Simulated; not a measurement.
InP:

```
CELL_PARAMETERS angstrom
4.16811 0.00000 0.00000
-2.08406 3.60969 0.00000
0.00000 0.00000 6.83999
ATOMIC_POSITIONS crystal
In 0.33333 0.66667 0.00020
In 0.66667 0.33333 0.50020
P 0.33333 0.66667 0.37480
P 0.66667 0.33333 0.87480
```

Measurements of this composition are mostly on another form, of space group No. 216.

Base run:

- Program: an electronic-structure code
- Functional: LDA
- Potentials or basis: built-in PAW
- Cutoff: 420 eV (not typed: the program's choice for these potentials)
- k mesh: 7 × 7 × 4
- Occupations: fermi-dirac, width 0.05 eV
- Spin: no spin polarisation

Its results: band gap on the k mesh 0.42 eV, direct; pressure -2.6 GPa.

Q: The run is repeated on the same cell with these changes: functional from LDA to r2SCAN; cutoff from 420 eV (not typed: the program's choice for these potentials) to 500 eV (not typed: the program's choice for these potentials). What comes out?

A: Band gap on the k mesh 1.11 eV, direct; pressure 0.1 GPa.

r2SCAN gives the wider gap, since meta-GGAs in the generalised Kohn-Sham scheme recover part of the derivative discontinuity.

Caveats: spin-orbit coupling is left out, which moves the levels of the heavy elements; the PAW data sets come from PBE, with cores solved anew for the run's functional, which leaves a small shift of forces and pressure.

Wall times with 4 atoms in the input: LDA band structure, 14 s; r2SCAN band structure, 19 s. They ran on 2 threads of Intel Xeon at 2.7 GHz. Launch command: `dft run input.yaml --threads 2 --pin off --max-ram 5632MiB --backend cpu --events-out ev --progress --plain --runs-dir out`. Each time covers all that its run computed. The hosts were shared, and the program was a development build.
